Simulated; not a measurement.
K on a Cd site in CdTe

Level of theory: PBE, collinear spin where a state has unpaired electrons to hold, scalar-relativistic; plane waves to 420 eV (PAW set soft_2), k-mesh 2×2×2 shifted by half a step.

The relaxed host crystal (Kohn–Sham gap 0.58 eV over the whole zone):

```cif
data_structure
_symmetry_space_group_name_H-M 'P 1'
_symmetry_Int_Tables_number 1
_cell_length_a 4.6811
_cell_length_b 4.6811
_cell_length_c 4.6811
_cell_angle_alpha 60.000
_cell_angle_beta 60.000
_cell_angle_gamma 60.000
_cell_volume 72.53
loop_
_atom_site_label
_atom_site_type_symbol
_atom_site_fract_x
_atom_site_fract_y
_atom_site_fract_z
_atom_site_occupancy
Cd1 Cd 0.00000 0.00000 0.00000 1
Te1 Te 0.25000 0.25000 0.25000 1
```

Supercell of 32 atoms, rows of the matrix [[1,1,1],[1,-3,1],[1,1,-3]] times the cell vectors; K on a Cd site at (0.000, 0.000, 0.000) in fractions of the cell above. Atoms are relaxed at the host's cell; charged cells sit in a uniform background.

Distances from the K atom (Å), by shell of the perfect crystal:

| shell | perfect crystal | charge 0 | charge -1 |
| --- | --- | --- | --- |
| 4 Te | 2.87 | 3.24 | 3.21 |

| charge | moment of the cell (μB) | moment on K (μB) | gap of the cell on the mesh (eV) | carriers |
| --- | --- | --- | --- | --- |
| 0 | 1.00 | 0.01 | 0.00 | in a band of the host or near its edge |
| -1 | 0.00 | 0.00 | 2.01 | none in the bands |

On this mesh the host's own supercell has a gap of 2.17 eV.

**Question.** What do these numbers say about the valence and the carriers?

**Answer.** At charge 0 a carrier lies in a band of the host or at its edge (levels aligned by the semicore states), so it isn't shown to be bound to the defect (semilocal functionals spread carriers too far and can miss a bound one), and no level is taken from that state.

**Question.** Where are the charge-transition levels, and which charge is stable?

**Answer.** No transition between neighbouring charges can be given. Lowest charge for a Fermi level at mid gap: -1, at the conduction band bottom: -1 (among the charges 0, -1). With the Fermi level at the valence band top the state -1 costs 0.81 eV, and 0.52 eV with the Fermi level at mid gap, which lies 0.29 eV above the valence band top; atoms are taken from and to the elements' standard states.

No formation energy is given for the neutral state, since the neutral cell holds a carrier in a band.

Caveats: semilocal functionals make gaps too small, which shifts levels too; small supercell, so energies and levels can be off by tenths of an eV; the atoms kept the symmetry of the start, so a distorted state could lie lower; the program doubts the potential alignment, as is usual in cells this small.

Timing: 6 of the runs behind this took 1.8 s to 5.6 min of wall time each (median 22 s), on 8 threads of Arm Neoverse V1. Among them: PBE cell relaxation (2 atoms), 2.3 s; PBE phonon run, 13 s; PBE single point (32 atoms), 31 s; PBE relaxation (2 runs, 32 atoms), 81 s to 5.6 min each. Launch command: `dft run input.yaml --threads 8 --pin off --max-ram 16384MiB --backend cpu --events-out ev --progress --plain --runs-dir out`. The times give a sense of scale, and aren't a controlled comparison. The machines were shared, so the times are rough. The program was a development build.
